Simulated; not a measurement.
# Si: pressure and energy above lowest point against volume scale

Free energy against uniform scaling of the volume at fixed shape and fractions; periodic cell, basis, potentials, k mesh and filling as listed. The results are calculated, by an electronic-structure code.

The cell before it is scaled or strained (space group P6/mmm, No. 191):
```
CELL_PARAMETERS angstrom
2.53540 0.00000 0.00000
-1.26770 2.19570 0.00000
0.00000 0.00000 2.38090
ATOMIC_POSITIONS crystal
Si 0.00000 0.00000 0.00000
```

Settings of every row: functional PBE; dispersion none; potentials PAW; wave cutoff 450 eV; density cutoff 1800 eV; k mesh 13x13x12; k shift 0x0x0; occupations fermi dirac; smearing width 0.1 eV; spin none.

Limits: all rows lie far from zero pressure; coarse k mesh, up to 40 meV an atom off; minimum outside the range.

| row | volume scale | V (Å³/atom) | pressure (GPa) | energy above lowest point (meV/atom) |
| --- | --- | --- | --- | --- |
| 1 | 0.9406 | 12.467 | 31.41 | 188.7 |
| 2 | 0.9703 | 12.861 | 24.55 | 120.1 |
| 3 | 1 | 13.254 | ? | ? |
| 4 | 1.0297 | 13.648 | 13.56 | 27.8 |
| 5 | 1.0594 | 14.042 | 9.19 | 0 |

Question: what pressure and energy above lowest point should row 3 give?

Worked fit of pressure. Take u = (V_r/V)^(2/3) − 1 with V_r = 13.255 Å³ an atom, which is twice the finite (Eulerian) strain; such expansions in the strain, on which the Birch-Murnaghan equation of state is built, carry the rest volume and the bulk modulus. The shown rows have u = 0.04171, 0.02032, -0.01929, -0.03772. Least squares give pressure = 18.636 + 276.9 × u + 702.8 × u² GPa; a straight line predicts inner rows, each left out in turn, worse (root mean square 0.64 against 0.0083 GPa). All shown rows lie on it to the printed digit. The withheld row has u = 5e-05, so the fit gives 18.636 + 276.9 × (5e-05) + 702.8 × (5e-05)² = 18.65 GPa.

The calculation gave 18.64 GPa. The fit lies 0.01 GPa (0.045 % of the column's range) above it, one unit of the last digit.

Worked fit of energy above lowest point. Take u = (V_r/V)^(2/3) − 1 with V_r = 13.255 Å³ an atom, which is twice the finite (Eulerian) strain; such expansions in the strain, on which the Birch-Murnaghan equation of state is built, carry the rest volume and the bulk modulus. The shown rows have u = 0.04171, 0.02032, -0.01929, -0.03772. Least squares give energy above lowest point = 67.15 + 2318.1 × u + 14279 × u² meV/atom; a straight line predicts inner rows, each left out in turn, worse (root mean square 13 against 0.13 meV/atom). The rows lie off it by 0.0, 0.0, 0.1, 0.0. The withheld row has u = 5e-05, so the fit gives 67.15 + 2318.1 × (5e-05) + 14279 × (5e-05)² = 67.3 meV/atom.

The calculation gave 67.2 meV/atom. The fit lies 0.1 meV/atom (0.053 % of the column's range) above it, one unit of the last digit.

Cost: 5 timed runs behind this needed 0.93 to 1 s of wall time each (median 0.95 s), on one thread of Arm Neoverse V1. The hosts were shared, so the times are rough. The program was a development build.
